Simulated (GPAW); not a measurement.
Here is a GPAW 26.7.0 calculation.

Contents of run.py:

```python
from ase.calculators.mixing import SumCalculator
from ase.filters import FrechetCellFilter
from ase.io import read, write
from ase.optimize import LBFGS
from dftd4.ase import DFTD4
from gpaw import GPAW, PW

atoms = read('POSCAR')

calc = GPAW(mode=PW(600),
            xc='revPBE',
            kpts={'size': (11, 11, 11), 'gamma': True},
            occupations={'name': 'fermi-dirac', 'width': 0.05},
            nbands=14,
            convergence={'density': 1e-05, 'forces': 0.0001},
            maxiter=150,
            txt='gpaw.txt')
atoms.calc = SumCalculator([calc, DFTD4(method='revpbe')])
opt = LBFGS(FrechetCellFilter(atoms), trajectory='relax.traj', logfile='-')
done = opt.run(fmax=0.02, steps=40)
calc.write('gs.gpw')
write('result.traj', atoms)
print('Converged:', done)
print('Cell:', atoms.cell.cellpar().round(4))
print('Volume:', round(atoms.get_volume(), 4))
print(atoms.get_scaled_positions().round(5))
```

The input POSCAR:

```
Au
1.0
    0.0000000000      2.0350000000      2.0350000000
    2.0350000000      0.0000000000      2.0350000000
    2.0350000000      2.0350000000      0.0000000000
Au
1
Direct
    0.0000000000      0.0000000000      0.0000000000
```

Potentials or basis: the program's PAW data sets (release 1.2.1) made for this functional, pw.

Run with:

```sh
$ OMP_NUM_THREADS=1 python run.py
```

**Question.** What does it give for the space group after relaxing (to 0.05 Å)?

**Answer.** Fm-3m (No. 225).

**Question.** Estimate the relaxed cell.

**Answer.** a = 2.909 Å, b = 2.909 Å, c = 2.909 Å, α = 60.00°, β = 60.00°, γ = 60.00°.

**Question.** Predict the dispersion energy per atom.

**Answer.** -1.097 eV.

The path:
| step | energy change (eV) | largest force (eV/Å) | pressure (GPa) | volume (Å³) |
| --- | --- | --- | --- | --- |
| 1 | 0.0000 | 0.0000 | 5.75 | 16.85 |
| 2 | -0.0095 | 0.0000 | 1.03 | 17.30 |
| 3 | -0.0099 | 0.0000 | 0.06 | 17.40 |

Caveat: with this Au data set, volumes or pressures lay over 1.5 % or 2 GPa off other programs in two to four cells of ten; the real-space grid changes only in steps as the cell moves; pairwise dispersion overbinds metals, which lowers pressure and volume. The run has no spin-orbit coupling, so splittings on Au are missing.

Run time: the revPBE+D4 cell relaxation behind this needed 34 s of wall time on one thread of Arm Neoverse V1. The host was shared with other jobs, which can slow a run.
